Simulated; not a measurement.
# Cs: a single-point run

Wanted: a converged single-point run for Cs, and a check of what comes out. The structure is shown as the input types it.

Program: an electronic-structure code. Level of theory: DFT, PBE, all-electron LAPW, scalar-relativistic. These are calculated values, not measurements.

1 further run of the same task is left out (it didn't finish).

## (1) The structure to begin with

Symmetry: P6_3/mmc, No. 194, hexagonal system. Conventional cell: a = 5.566 Å, b = 5.566 Å, c = 9.258 Å, α = 90.00°, β = 90.00°, γ = 120.00°.

As a file:

```cif
data_structure
_symmetry_space_group_name_H-M 'P 1'
_symmetry_Int_Tables_number 1
_cell_length_a 5.5663
_cell_length_b 5.5663
_cell_length_c 9.2585
_cell_angle_alpha 90.000
_cell_angle_beta 90.000
_cell_angle_gamma 120.000
_cell_volume 248.43
loop_
_atom_site_label
_atom_site_type_symbol
_atom_site_fract_x
_atom_site_fract_y
_atom_site_fract_z
_atom_site_occupancy
Cs1 Cs 0.33333 0.66667 0.25000 1
Cs2 Cs 0.66667 0.33333 0.75000 1
```

## (2) The calculation

Input file input.yaml:

```yaml
crystal:
  lattice:
    - [5.5663060538, 0.0, 0.0]
    - [-2.7831530269, 4.8205624479, 0.0]
    - [0.0, 0.0, 9.25847896]
  atoms:
    - { symbol: Cs, position: [0.3333333333, 0.6666666667, 0.25] }
    - { symbol: Cs, position: [0.6666666667, 0.3333333333, 0.75] }
kpoints:
  mp_grid: { grid: [7, 7, 4] }
  band_path:
    path:
      - [0.0, 0.0, 0.0]
      - [0.5, 0.0, 0.0]
      - [0.3333333333, 0.3333333333, 0.0]
      - [0.0, 0.0, 0.0]
      - [0.0, 0.0, 0.5]
      - [0.5, 0.0, 0.5]
      - [0.3333333333, 0.3333333333, 0.5]
      - [0.0, 0.0, 0.5]
      - [0.5, 0.0, 0.5]
    npoints: 5
scf:
  occupations: { method: fermi_dirac, width: 0.05 }
  convergence: { dr2_threshold: 1.0e-14 }
  max_iter: 100
hamiltonian:
  xc: pbe
  pseudopotentials: { kind: all_electron, lapw: { basis_error: 0.0005 } }
output:
  forces: true
  stress: true
  eigenvalues: true
```

Started as:

```
> dft run input.yaml --threads 1 --pin off --max-ram 2048MiB --backend cpu --events-out ev --progress --plain --runs-dir out
```

**Question.** How will this run end, and is anything wrong with its input?

The run converged and reported no error. That alone doesn't make the input a sound one.

In the input, scf.convergence.dr2_threshold is 1.0e-14. What could go wrong: threshold needlessly tight. Once met, so tight a threshold does no harm; it costs cycles.

Run again and compare: delete scf.convergence.dr2_threshold (the default then holds).

Of two timed runs behind this (inputs of 2 atoms), the shorter took 4.2 s of wall time and the longer 5.2 s, on one thread of Arm Neoverse V2. The hosts were shared, and the program was a development build.
